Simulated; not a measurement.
(100) slab cut from the bulk of ZrS, Fm-3m (No. 225); the slab's formula is ZrS:

```xyz
10
Lattice="3.6971 0.0000 0.0000 0.0000 3.6971 0.0000 0.0000 0.0000 25.4570" Properties=species:S:1:pos:R:3 pbc="T T T"
Zr    1.8486    1.8486    7.5000
S     0.0000    0.0000    7.5000
Zr    0.0000    0.0000   10.1143
S     1.8486    1.8486   10.1143
Zr    1.8486    1.8486   12.7285
S     0.0000    0.0000   12.7285
Zr    0.0000    0.0000   15.3428
S     1.8486    1.8486   15.3428
Zr    1.8486    1.8486   17.9570
S     0.0000    0.0000   17.9570
```

These are results of an electronic-structure code, DFT PBE, scalar-relativistic, plane waves, PAW, not measurements. Plane waves to 420 eV, a k mesh through Γ of 9×9×1 on the computed 10-atom cell and Gaussian smearing (0.10 eV); no spin polarisation. The cell repeats along c with a dipole correction in the vacuum.

Q: What forces act on the atoms?

A:
```csv
atom,Fx (eV/Å),Fy (eV/Å),Fz (eV/Å)
Zr1,0.000,0.000,1.903
S2,0.000,0.000,-1.305
Zr3,0.000,0.000,-0.050
S4,0.000,0.000,-0.620
Zr5,0.000,0.000,0.000
S6,0.000,0.000,0.000
Zr7,0.000,0.000,0.050
S8,0.000,0.000,0.620
Zr9,0.000,0.000,-1.903
S10,0.000,0.000,1.305
```

Cost: 1 run of about 0.3 core-minutes, on AMD EPYC 9R45 (Zen 5) (shared hosts).